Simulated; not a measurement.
Crystal: Gd.

```xyz
1
Lattice="-2.0250 2.0250 2.0250 2.0250 -2.0250 2.0250 2.0250 2.0250 -2.0250" Properties=species:S:1:pos:R:3 pbc="T T T"
Gd    0.0000    0.0000    0.0000
```

This isn't the form of Gd at room conditions, which is hcp.

Base run:

```yaml
Program: an electronic-structure code
Functional: LDA
Potentials_or_basis: all-electron LAPW, scalar-relativistic
Cutoff: 163 eV
Density_cutoff: 653 eV
Basis_error_allowed: 0.001 eV/atom
k_mesh: 9 × 9 × 9
Occupations: fermi-dirac, width 0.05 eV
Spin: collinear spin, ferromagnetic start
Starting_moments: "[7.0] μB"
```

Its results: pressure -4.2 GPa; net moment 7.53 μB per cell; site moments Gd +7.37 μB.

**Question.** The run is repeated on the same cell with these changes: functional from LDA to r2SCAN. What comes out?

**Answer.** Pressure 0.4 GPa; net moment 7.99 μB per cell; site moments Gd +7.73 μB.

Caveats: an open f shell can end in a state above the lowest.

Not every run made on this cell is shown here.

Wall-clock times: LDA band structure, 6.5 s; r2SCAN band structure, 15 s. They ran on 2 threads of Intel Xeon Platinum 8488C (Sapphire Rapids). The times give a sense of scale, and aren't a controlled comparison. The hosts were shared with other jobs. The program was a development build.
